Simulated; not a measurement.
The system is CaAs2Pd2.

```
Pd As Ca
1.0
    -2.15490    2.15490    5.11336
     2.15490   -2.15490    5.11336
     2.15490    2.15490   -5.11336
Pd As Ca
2 2 1
Direct
  0.25000 0.75000 0.50000
  0.75000 0.25000 0.50000
  0.62025 0.62025 0.00000
  0.37975 0.37975 0.00000
  0.00000 0.00000 0.00000
```

The cell is a database's computed one.

Program: an electronic-structure code. Alike in all runs: potentials or basis built-in PAW; cell as given. Hardware: 2 threads of Intel(R) Xeon(R) 6975P-C (Granite Rapids), with other jobs on the host.

Task: Order these runs on this cell by their wall time, lowest first.
A. task single point; level PBE; spin off; k mesh 9 × 9 × 9; cutoff (eV) 420; smearing gaussian 0.012 eV
B. task band structure; level r2SCAN; spin SOC, no magnetisation; k mesh 7 × 7 × 7; cutoff (eV) 500; smearing fermi-dirac 0.05 eV; points for each segment of the path 14
C. task band structure; level r2SCAN; spin off; k mesh 9 × 9 × 9; cutoff (eV) 500; smearing fermi-dirac 0.05 eV; points for each segment of the path 14

Result: A (4 s), C (16 s), B (150 s).
